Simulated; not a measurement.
**BaTeMo2O9 — Mo-97 nuclear quadrupole resonance**

Cell: a refined structure from the COD, ions relaxed with PBE at fixed cell.

```cif
data_BaTeMo2O9
_symmetry_space_group_name_H-M 'P2_1'
_symmetry_Int_Tables_number 4
_cell_length_a 5.5346
_cell_length_b 7.4562
_cell_length_c 8.8342
_cell_angle_alpha 90.000
_cell_angle_beta 90.897
_cell_angle_gamma 90.000
loop_
_atom_site_label
_atom_site_type_symbol
_atom_site_symmetry_multiplicity
_atom_site_Wyckoff_symbol
_atom_site_fract_x
_atom_site_fract_y
_atom_site_fract_z
Ba Ba 2 a 0.2732 0.7468 0.0666
Te Te 2 a 0.6236 0.5102 0.4205
Mo5 Mo 2 a 0.2219 0.2726 0.2280
Mo7 Mo 2 a 0.7856 0.9513 0.3244
O9 O 2 a 0.2905 0.4307 0.4422
O11 O 2 a 0.5379 0.7307 0.3285
O13 O 2 a 0.5541 0.5916 0.6306
O15 O 2 a 0.5069 0.3921 0.1937
O17 O 2 a 0.0157 0.4351 0.1656
O19 O 2 a 0.2185 0.1187 0.0787
O21 O 2 a 0.9661 0.1568 0.3573
O23 O 2 a 0.0177 0.7948 0.3300
O25 O 2 a 0.7090 0.9689 0.1311
```

One atom of each set is listed.

Level of theory: DFT, PBE, plane waves and PAW, scalar-relativistic, 420 eV cutoff, Γ-centred 4×3×3 k-points, Fermi–Dirac smearing 0.02 eV.

Mo-97: I = 5/2, Q = 255.0 mb (year-2017 value). Static lattice, zero field.

Problem. At which frequencies do the Mo-97 NQR lines lie?

Solution. For I = 5/2 and η = 0 the lines are 3|C_Q|/20 and twice that; η pulls their ratio below 2. At large η the states mix, and weaker lines appear at sums of the main ones; lines under 5 % of the strongest are left out.

```csv
site,atoms,V_zz (10²¹ V/m²),C_Q (MHz),η,line frequencies (MHz)
Mo5,2,6.02,37.1,0.44,"6.65, 10.7"
Mo7,2,6.63,40.9,0.96,"10.5, 10.9, 21.4"
```

Problem. And for ⁹⁵Mo (I = 5/2, Q = -22.00 mb) on Mo7?

Solution. C_Q scales with Q to -3.53 MHz, with lines at 0.909, 0.939, 1.85 MHz.

Without spin–orbit coupling (the program notes it for Mo) the gradients can shift by some per cent, and by up to a factor of two, as the program warns.

The relaxation (7 steps) took 8 min of wall time (8 min of CPU time) and 1.1 GiB at its peak, on 1 thread of Arm Neoverse V2 (aarch64; 8 cores open to the job, memory cap 3.0 GiB, no GPU), a shared host with a load of 0.7 a core.
